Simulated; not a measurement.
**HfS3: further runs on the relaxed cell**

The task here is to estimate one member of a computed series from the others.

Program: an electronic-structure code. Level of theory: DFT PBEsol, scalar-relativistic, plane waves, PAW. These are calculated values, not measurements.

1 further run of the same task is left out (set aside as unsound or not needed).

### The starting structure

Symmetry: P2_1/m, No. 11, monoclinic system. The conventional cell has a = 5.039 Å, b = 3.568 Å, c = 9.079 Å, α = 90.00°, β = 97.09°, γ = 90.00°. Hf (site symmetry m) has 8 S at 2.57 to 2.67 Å as nearest neighbours. S (site symmetry m) has 1 S at 2.09 Å and 2 Hf at 2.58 Å as nearest neighbours. S (site symmetry m) is surrounded by 4 Hf at 2.57 to 2.67 Å.

As a file:

```
CELL_PARAMETERS angstrom
5.03894 0.00000 0.01776
0.00000 3.56800 0.00000
-1.15211 0.00000 9.00592
ATOMIC_POSITIONS crystal
Hf 0.28388 0.75000 0.65263
Hf 0.71612 0.25000 0.34737
S 0.88567 0.75000 0.17656
S 0.11433 0.25000 0.82344
S 0.23816 0.25000 0.44667
S 0.76184 0.75000 0.55333
S 0.52946 0.25000 0.82375
S 0.47054 0.75000 0.17625
```

It goes back to an entry of the Materials Project.

This cell was relaxed beforehand with the same method: volume 20.25 Å³/atom, gap on the mesh 0.89 eV.

Set-up of the first run:

The input, input.yaml:

```yaml
crystal:
  lattice:
    - [4.9880368377, 0.0, 0.0175805761]
    - [0.0, 3.5319613019, 0.0]
    - [-1.1404699243, 0.0, 8.9149412544]
  atoms:
    - { symbol: Hf, position: [0.2838760714, 0.75, 0.6526329071] }
    - { symbol: Hf, position: [0.7161239286, 0.25, 0.3473670929] }
    - { symbol: S, position: [0.8856723962, 0.75, 0.1765573113] }
    - { symbol: S, position: [0.1143276038, 0.25, 0.8234426887] }
    - { symbol: S, position: [0.2381557406, 0.25, 0.4466707263] }
    - { symbol: S, position: [0.7618442594, 0.75, 0.5533292737] }
    - { symbol: S, position: [0.5294644612, 0.25, 0.8237465067] }
    - { symbol: S, position: [0.4705355388, 0.75, 0.1762534933] }
basis:
  ecutwfc: 420
kpoints:
  mp_grid: { grid: [6, 8, 4] }
hamiltonian:
  xc: pbesol
scf:
  occupations: { method: gaussian, width: 0.02 }
output:
  forces: true
  stress: true
  eigenvalues: true
relax:
  adjacent_minimum: "off"
  f_tol: 0.01
  max_steps: 30
  cell: { stress_tol: 0.1, fix: [volume] }
```

On the command line:

```
$ dft run input.yaml --threads 2 --pin off --max-ram 5120MiB --backend cpu --events-out ev --progress --plain --runs-dir out
```

Steps of the session up to this table: The cell scaled to 0.97 of its volume; Volume × 1.03; Point at V/V0 = 0.94; The cell scaled to 1.06 of its volume.

One of the session's tables, all rows but one given; the rest of the session is left out.

It belongs to the step «Equation of state». 

```
volume (Å³/atom)  energy above the lowest point (meV/atom)  pressure (GPa)  gap on the mesh (eV)
          19.034                                       7.4            2.29                  0.82
          19.641                                       1.5            0.89                  0.86
          20.249                                       0.0            0.00                  0.89
          20.856                                         ?               ?                     ?
          21.464                                       2.7           -0.47                  0.91
```

**Question.** Estimate the row for volume (Å³/atom) = 20.856.

Worked estimate for «energy above the lowest point (meV/atom)». A straight line through the neighbours (20.249, 0.0) and (21.464, 2.7) gives 0.0 + (2.7 − 0.0) × (20.856 − 20.249) / (21.464 − 20.249) = 1.3; a parabola fitted to 3 rows on both sides gives 0.4.

The run gave: energy above the lowest point (meV/atom): 0.9; pressure (GPa): -0.42; gap on the mesh (eV): 0.90. In «energy above the lowest point (meV/atom)» the line misses by +0.4 and the parabola by -0.5.

To keep in mind: Layers here are held mostly by dispersion, which this level lacks, so their spacing and the stiffness across them are unreliable there.

Time and hardware: 4 of the runs behind this (PBEsol fixed-volume relaxation; inputs of 8 atoms) took 1.7 to 1.8 min of wall time each, on 2 threads of Intel Xeon Platinum 8488C (Sapphire Rapids). The hosts were shared with other jobs. The program was a development build.
